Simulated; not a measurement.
# Bi2Se3 (Paraguanajuatite) (R-3m): a series of runs

One crystal, Bi2Se3 (Paraguanajuatite), is run at these levels: LDA, RPBE; tasks: relaxation of cell and atoms.

All numbers are computed with an electronic-structure code; they aren't measurements. Logs are shortened: lines on timing, memory, paths and dates and some standing lists are left out, and cuts for length are marked.

## 1. The structure

Symmetry: R-3m, No. 166, trigonal system. The conventional cell has a = 4.143 Å, b = 4.143 Å, c = 28.636 Å, α = 90.00°, β = 90.00°, γ = 120.00°. Bi (site symmetry 3m) is surrounded by 6 Se at 2.85 to 3.07 Å. Se (site symmetry 3m) is surrounded by 3 Bi at 2.85 Å. Se (site symmetry -3m) has 6 Bi at 3.07 Å as nearest neighbours.

## 2. Relaxation of cell and atoms, LDA

Contents of input.yaml:

```yaml
crystal:
  lattice:
    - [2.0715, 1.1959810826, 9.5453333333]
    - [-2.0715, 1.1959810826, 9.5453333333]
    - [0.0, -2.3919621653, 9.5453333333]
  atoms:
    - { symbol: Bi, position: [0.5992, 0.5992, 0.5992] }
    - { symbol: Bi, position: [0.4008, 0.4008, 0.4008] }
    - { symbol: Se, position: [0.7883, 0.7883, 0.7883] }
    - { symbol: Se, position: [0.2117, 0.2117, 0.2117] }
    - { symbol: Se, position: [0.0, 0.0, 0.0] }
hamiltonian:
  xc: lda
  pseudopotentials: { kind: paw }
kpoints:
  mp_grid: { grid: [8, 8, 8] }
scf:
  occupations: { method: fermi_dirac, width: 0.05 }
output:
  forces: true
  stress: true
relax:
  f_tol: 0.01
  max_steps: 40
  cell: { stress_tol: 0.05 }
```

Potentials or basis: built-in PAW.

Launch:

```console
$ dft run input.yaml --threads 2 --pin off --max-ram 5120MiB --backend cpu --events-out ev --progress --plain --runs-dir out
```

What it wrote:

```text
Warning: RAYON_NUM_THREADS=2 ignored (pool sized by the plan → 2); use --threads N
basis.fft_grid_basis auto: the FFT boxes are laid along the combinations [[1, 0, -1], [0, 1, -1], [0, 0, 1]] of the cell's own vectors, 4.143, 4.143 and 9.840 Å long. The dense box has 30×30×72 points. Along the cell's own vectors, as sized, it would have 72×72×72, 5.76 times as many. Of the 12 symmetry operations that the crystal satisfies within crystal.symmetry.tolerance (time reversal apart; of a slab, those that keep its plane) the dense box along the cell's own vectors carries 12, and the one as laid loses 8 of those. basis.fft_grid_basis: typed keeps the cell's own vectors: state it where this run's energies or levels are differenced outside the engine with another run's, or held beside a run that keeps those vectors.
Engine: dft, aarch64-unknown-linux-gnu
Pseudopotentials: kind: paw
Pseudopotential: Bi, paw, valence charge 15, recommended cutoff 420 eV (normal), Bi.paw
Pseudopotential: Se, paw, valence charge 16, recommended cutoff 420 eV (normal), Se.paw
Functional definition: SPW92
  exchange = slater_x
  correlation = pw_c
Crystal: 5 atoms, lattice volume = 141.890 Å³
Basis set: ecut = 420 eV, 2743 PW (Γ), FFT grids on a1−a3, a2−a3, a3
Bands: 47, of which v1, the nominal top of the filled ones, is band 39 counted from 1 (38 counted from 0)
Symmetry: 12 space group operations
Space group: R-3m (ITA 166), of the structure as read, at distance tolerance 5.2e-5 Å
k-points: 65 of 512
Non-local potential: Bi, projectors of the file, l = 0: 2, l = 1: 2, l = 2: 2, l = 3: 2
Non-local potential: Se, projectors of the file, l = 0: 2, l = 1: 2, l = 2: 3, l = 3: 1
PAW form: soft (Blöchl's): semilocal exchange-correlation on the pseudo side does not see the compensation charge
PAW frozen core: Bi, regenerated for the run's functional, and the local potential with it (the file was generated under x = pbe(κ = 0.804, μ = 0.2195149727645171), c = pbe(β = 0.06672455060314922))
PAW frozen core: Se, regenerated for the run's functional, and the local potential with it (the file was generated under x = pbe(κ = 0.804, μ = 0.2195149727645171), c = pbe(β = 0.06672455060314922))
PAW one-centre angular grid: Bi, 590 points (default); XC on 64 Gauss nodes
PAW one-centre angular grid: Se, 590 points (default); XC on 64 Gauss nodes
Initial density: superposition of atomic densities (neutral atoms: chi_scale 0, normalization atom), corrected by the library's trained network
Initial wavefunctions: pseudopotential atomic-orbital guess
Functional: x = slater, c = lda
SCF iter   1: F=—  HF=-40323.302316 eV  |F-HF|=—  |Δ(HF+E_count)|=         —  Δρ=4.36e-3  dr2=3.76e-2  ethr=1.77e-3  ⟨swp⟩=8.2  Hψ=12597  notcnv=0  defer=5
preconditioner: auto → Kerker (q_TF=auto, 2.469 Å⁻¹)  [metal: Δε(μ)=0.044 eV  Ē_g=9.311 eV  σ=0.050 eV  W_gap=0.22  n_scr=36 (ndim 8)  ℏωp=16.5 eV  f_vac=0.033  D(μ)=0.05/eV (n_scr^D=0)]
SCF iter   2: F=—  HF=-40323.295259 eV  |F-HF|=—  |Δ(HF+E_count)|=   7.06e-3  Δρ=2.63e-3  dr2=1.11e-2  ethr=4.82e-5  ⟨swp⟩=1.3  Hψ=3615  notcnv=0  defer=31
SCF iter   3: F=—  HF=-40323.293144 eV  |F-HF|=—  |Δ(HF+E_count)|=   2.12e-3  Δρ=5.26e-4  dr2=1.05e-3  ethr=1.42e-5  ⟨swp⟩=1.2  Hψ=3139  notcnv=0  defer=31
SCF iter   4: F=—  HF=-40323.292951 eV  |F-HF|=—  |Δ(HF+E_count)|=   1.93e-4  Δρ=2.13e-4  dr2=8.81e-5  ethr=1.35e-6  ⟨swp⟩=2.0  Hψ=5494  notcnv=0  defer=31
SCF iter   5: F=—  HF=-40323.292938 eV  |F-HF|=—  |Δ(HF+E_count)|=   1.26e-5  Δρ=6.29e-5  dr2=1.92e-5  ethr=1.13e-7  ⟨swp⟩=2.0  Hψ=5497  notcnv=0  defer=31
SCF iter   6: F=—  HF=-40323.292932 eV  |F-HF|=—  |Δ(HF+E_count)|=   5.67e-6  Δρ=3.30e-5  dr2=5.72e-6  ethr=2.46e-8  ⟨swp⟩=2.5  Hψ=5475  notcnv=0  defer=31
SCF iter   7: F=—  HF=-40323.292932 eV  |F-HF|=—  |Δ(HF+E_count)|=   3.57e-7  Δρ=1.46e-5  dr2=1.67e-6  ethr=7.33e-9  ⟨swp⟩=2.0  Hψ=4844  notcnv=0  defer=31
[... 78 lines left out ...]
SCF iter   7: F=—  HF=-40323.328547 eV  |F-HF|=—  |Δ(HF+E_count)|=  1.46e-11  Δρ=8.59e-8  dr2=5.01e-11  ethr=1.00e-12  ⟨swp⟩=1.0  Hψ=3055  notcnv=0
SCF iter   8: F=-40323.328547 eV  HF=-40323.328547 eV  |F-HF|=1.46e-11  |Δ(HF+E_count)|=  7.28e-12  Δρ=2.81e-8  dr2=3.04e-12  ethr=1.00e-12  ⟨swp⟩=4.0  Hψ=10112  notcnv=0
SCF 7 converged in 8 iterations: F = -40323.328547 eV  dr2 = 3.04e-12
relax step   7: F+E_penalty+E_count = -40323.32854715 eV  Δ(F+E_penalty+E_count) = +1.145e-3 eV  max|allowed force component| = 3.334e-3 eV/Å  Δτ_max = 0.0000 Å  P = +0.012 GPa  Ω = 135.638 Å³  stress off target by 1.46e-2 GPa  SCF on the basis re-selected at this cell (its energy is not comparable with the rows above)  (8 SCF iters)
basis re-selected at this cell: Δ(F+E_penalty+E_count) = +1.145e-3 eV, ΔP = -0.000 GPa vs the last step (what re-selecting the basis moved, of the pressure what is left beyond the Pulay correction that the steps carried, after the strain that the cell walked since its last selection, with what the two solves' SCF thresholds leave and, on support functions, any second-order correction that the steps lacked; it is no measure of the basis error at this ecutwfc). This SCF's stress stands 1.46e-2 GPa from its target on what of the cell is left free (relax.cell.stress_tol is 5.00e-2 GPa) and its largest allowed force component is 3.33e-3 eV/Å (relax.f_tol is 1.00e-2 eV/Å): within both
SCF converged after 8 iterations
Free energy (F): -40323.328547 eV
Harris-Foulkes:  -40323.328547 eV  (|F-HF|=1.46e-11)
Internal energy: -40323.328173 eV  (E = F + TS)
E sigma→0 (E₀):  -40323.328360 eV
Entropy (-TS):   -0.000374 eV (-0.075 meV/atom)
Fermi energy:    9.558009 eV
--- Per-component energies (eV) ---
  E_band       = -1318.823064
  E_kinetic    = 963.019473
  E_local      = -10123.121986  (includes V_loc(G=0)·N_el)
  E_nonlocal   = -636.084594
  E_hartree    = 4501.155182
  E_xc         = -614.430879
  E_vxc        = -587.839298  (∫ρ·V_xc dr)
  E_paw        = -26185.511911  (= ΣΔE_a)
  E_vpaw       = 62.895891  (= ΣTr[D̂ρ^β])
  E_aug_tail   = -0.002847  (compensation charges beyond the density's cutoff)
  E_ewald      = -8234.992927
  E_core_change = 6.642317  (= ΣΔE_core)
  E_smearing   = -0.000374  (= −TS)
  E_closure    = 0.000000  (closes the sum)
  Σ components = -40323.328547   (vs F -40323.328547, Δ=0.00e0)
--- Forces (eV/Å), atoms counted from 1 ---
  atom   1  Bi     0.00000000    -0.00000000     0.00333395
  atom   2  Bi     0.00000000     0.00000000    -0.00333395
  atom   3  Se     0.00000000    -0.00000000     0.00072789
  atom   4  Se     0.00000000     0.00000000    -0.00072789
  atom   5  Se     0.00000000     0.00000000    -0.00000000
  max |Σ_I F_I| component: 1.08e-19 eV/Å
--- Stress (GPa, compression-positive) ---
        0.014558       0.000000       0.000000
        0.000000       0.014558       0.000000
        0.000000       0.000000       0.006956
  P = ⅓ Tr σ = 0.0120 GPa (0.120 kbar)
--- Relaxed structure (6 steps of the walk, 6 accepted, 1 SCFs on fresh bases) ---
  F+E_penalty+E_count = -40323.32854715 eV   max|allowed force component| = 3.334e-3 eV/Å   (the final SCF, on the basis selected at the relaxed cell)
  cell:  # Å, volume = 135.6384 Å³
    - [2.05230880833591, 1.1849010429367453, 9.296224964655588]
    - [-2.05230880833591, 1.1849010429367453, 9.296224964655588]
    - [-5.813577532769432e-33, -2.369802085922185, 9.29622496464938]
  atoms:
    - { symbol: Bi, position: [0.598640905256685, 0.598640905256685, 0.598640905256685] }
    - { symbol: Bi, position: [0.4013590947433148, 0.4013590947433148, 0.4013590947433148] }
    - { symbol: Se, position: [0.7907391432609394, 0.7907391432609394, 0.7907391432609395] }
    - { symbol: Se, position: [0.2092608567390604, 0.2092608567390604, 0.2092608567390604] }
    - { symbol: Se, position: [-2.413671200485997e-20, -2.4136712004859915e-20, -2.4136712003891446e-20] }
```

Run time: 74 s. Hardware: 2 threads of Arm Neoverse V1, shared host; peak memory 0.62 GiB.

What came out:

```yaml
Free_energy: -40323.3285 eV
Relaxed_volume: 27.13 Å³/atom
Relaxed_cell: a = 9.594 Å, b = 9.594 Å, c = 9.594 Å, α = 24.71°, β = 24.71°, γ = 24.71°
Space_group_after_relaxing_to_0.05_Å: R-3m (No. 166)
Energy_gained_by_relaxing: 7.1 meV/atom
Ionic_steps: 7
Pressure_after_relaxing: 0.0 GPa
Largest_force_after_relaxing: 0.003 eV/Å
```

Forces on the atoms (eV/Å):
```
Bi   0.000  0.000  0.003
Bi   0.000  0.000 -0.003
Se   0.000  0.000  0.001
Se   0.000  0.000 -0.001
Se   0.000  0.000  0.000
```

The path:
```csv
step,energy change (eV),largest force (eV/Å),volume (Å³)
1,0.0000,0.1175,141.89
2,-0.0107,0.1664,133.54
3,-0.0353,0.0247,136.20
4,-0.0365,0.0177,135.94
5,-0.0367,0.0237,135.73
6,-0.0368,0.0032,135.64
7,-0.0356,0.0033,135.64
```

Final structure:
```
Bi Se
1.0
     2.05231    1.18490    9.29622
    -2.05231    1.18490    9.29622
     0.00000   -2.36980    9.29622
Bi Se
2 3
Direct
  0.59864 0.59864 0.59864
  0.40136 0.40136 0.40136
  0.79074 0.79074 0.79074
  0.20926 0.20926 0.20926
  0.00000 0.00000 0.00000
```

Caveat: the plane-wave basis is chosen anew once the cell has moved, so the energies of steps on either side of that aren't comparable; spin-orbit coupling is left out, which moves the levels of the heavy elements; the PAW data sets come from PBE, with cores solved anew for the run's functional, which leaves a small shift of forces and pressure. Zero-point motion and thermal expansion aren't in these numbers.

## 3. Relaxation of cell and atoms, RPBE

Changes to input.yaml since step 2:

```diff
@@ -12,3 +12,3 @@
 hamiltonian:
-  xc: lda
+  xc: rpbe
   pseudopotentials: { kind: paw }
```

Potentials or basis: built-in PAW.

Launch:

```console
$ dft run input.yaml --threads 2 --pin off --max-ram 5120MiB --backend cpu --events-out ev --progress --plain --runs-dir out
```

Run time: 3.2 min. Hardware: 2 threads of Arm Neoverse V1, shared host; peak memory 0.72 GiB.

The run converged. Its results:

```yaml
Free_energy: -41251.6733 eV
Relaxed_volume: 37.20 Å³/atom
Relaxed_cell: a = 12.231 Å, b = 12.231 Å, c = 12.231 Å, α = 19.93°, β = 19.93°, γ = 19.93°
Space_group_after_relaxing_to_0.05_Å: R-3m (No. 166)
Energy_gained_by_relaxing: 60.9 meV/atom
Ionic_steps: 14
Pressure_after_relaxing: 0.0 GPa
Band_gap_on_the_k_mesh: 0.91 eV
```

Step by step:
```
step  energy change (eV)  largest force (eV/Å)  volume (Å³)
   1              0.0000                0.1607       141.89
   2             -0.1292                0.4894       162.89
   3             -0.2221                0.0997       163.16
   4             -0.2560                0.0929       164.34
   5             -0.2752                0.0230       169.15
   6             -0.2773                0.0421       171.86
   7             -0.2775                0.0087       172.08
   8             -0.2905                0.0099       172.08
   9             -0.2973                0.0098       175.44
  10             -0.3026                0.0132       181.64
  11             -0.3030                0.0311       185.01
  12             -0.3032                0.0021       185.07
  13             -0.3032                0.0008       185.98
  14             -0.3046                0.0005       185.98
```

Final structure:
```
Bi Se
1.0
     2.11663    1.22204   11.98391
    -2.11663    1.22204   11.98391
     0.00000   -2.44407   11.98391
Bi Se
2 3
Direct
  0.61187 0.61187 0.61187
  0.38813 0.38813 0.38813
  0.76483 0.76483 0.76483
  0.23517 0.23517 0.23517
  0.00000 0.00000 0.00000
```

Caveat: the volume moved by over 15 %; the plane-wave basis is chosen anew once the cell has moved, so the energies of steps on either side of that aren't comparable; spin-orbit coupling is left out, which as a rule narrows the gap of such compounds by several tenths of an eV; the volume moved by +31 % from the deposited cell, more than functionals usually miss; the PAW data sets come from PBE, with cores solved anew for the run's functional, which leaves a small shift of forces and pressure. A k mesh can miss the band edges.
